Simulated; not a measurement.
# LiPdH: how the energy converges with the cutoff

LiPdH, P4/mmm, a = 2.779 Å, c = 3.904 Å. The structure is a Materials Project entry; whether it is the stable form wasn't checked. The program: PBE, PAW, cutoff varied, Γ-centred 16×16×12 mesh on 3 atoms, Gaussian smearing 0.10 eV; no spin polarisation. Single points at one geometry, the cutoff alone changed; ΔE is the energy at zero smearing over the run at 600 eV. The runs up to 350 eV lie under the cutoff recommended for these PAW datasets.

| cutoff (eV) | ΔE (meV/atom) |
| --- | --- |
| 200 | ? |
| 250 | 630.80 |
| 300 | 77.61 |
| 350 | 7.58 |
| 420 | 1.83 |
| 500 | 0.34 |

Assume ΔE falls exponentially with the cutoff, fit y = ln ΔE against x, the cutoff in eV, to the other rows, and predict the missing value.

y = 6.447, 4.352, 2.026, 0.604, -1.079. Means x = 364.0, y = 2.4700; Σ(Δx)² = 38920, ΣΔxΔy = -1155; the slope is their ratio. y = 13.27 − 0.02967 x, a factor of ten per 78 eV. At 200 eV this gives ΔE = 1534.56 meV/atom. The run gave 4087.38, a ratio of 0.38. Between neighbouring rows the decay runs from a factor of ten per 49 eV to one per 113 eV, so one exponential is only a rough guide.

Time and hardware: 7 of the runs behind this (PBE single point; inputs of 3 atoms) took 2 to 7.7 s of wall time each (median 3.1 s), on 2 threads (processor not recorded). The program was a development build.
